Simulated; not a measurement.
The system is TiSeS.

```
Se Ti S
1.0
     3.48827    0.00000    0.00000
    -1.74413    3.02093    0.00000
     0.00000    0.00000    6.18189
Se Ti S
1 1 1
Direct
  0.66667 0.33333 0.24321
  0.33333 0.66667 0.98598
  0.00000 0.00000 0.77081
```

The cell comes from a database or a generator and needn't be the stable form of this composition.

| Quantity | Value |
| --- | --- |
| Program | unnamed code |
| Task | relaxation of cell and atoms |
| Functional | PBEsol |
| Potentials or basis | built-in PAW |
| Cutoff | 420 eV (not typed: the program's choice for these potentials) |
| k mesh | 9 × 9 × 5 |
| Occupations | fermi-dirac, width 0.05 eV |
| Spin | no spin polarisation |
| Hubbard terms | Ti d U = 2 eV |

At the start: volume 21.71 Å³/atom.

Q: How do energy, volume and symmetry change on relaxing?

A: It ends after 7 steps and the volume is 20.40 Å³/atom (-6.1 %); space group P3m1 (No. 156, to 0.05 Å).

Step by step:
| step | energy change (eV) | largest force (eV/Å) | volume (Å³) |
| --- | --- | --- | --- |
| 1 | 0.0000 | 0.0394 | 65.14 |
| 2 | -0.0077 | 0.1703 | 61.80 |
| 3 | -0.0129 | 0.0500 | 62.13 |
| 4 | -0.0142 | 0.0260 | 61.58 |
| 5 | -0.0145 | 0.0013 | 61.09 |
| 6 | -0.0145 | 0.0015 | 61.19 |
| 7 | -0.0142 | 0.0015 | 61.19 |

Final structure:
```
Se Ti S
1.0
     3.44894    0.00000    0.00000
    -1.72447    2.98687    0.00000
     0.00000    0.00000    5.94025
Se Ti S
1 1 1
Direct
  0.66667 0.33333 0.25580
  0.33333 0.66667 0.98564
  0.00000 0.00000 0.75855
```

Caveat: the plane-wave basis is chosen anew once the cell has moved, so the energies of steps on either side of that aren't comparable; this functional lacks dispersion, which binds the layers, so the pressure and a relaxed spacing across them are unreliable; U without spin polarisation on a metal has little footing; the PAW data sets come from PBE, with cores solved anew for the run's functional, which leaves a small shift of forces and pressure.

The PBEsol+U cell relaxation behind this (3 atoms in its input) took 30 s on 2 threads of Arm Neoverse V2, with a peak memory of 0.46 GiB. The command was `dft run input.yaml --threads 2 --pin off --max-ram 5632MiB --backend cpu --events-out ev --progress --plain --runs-dir out`. The host was shared, and the program was a development build.
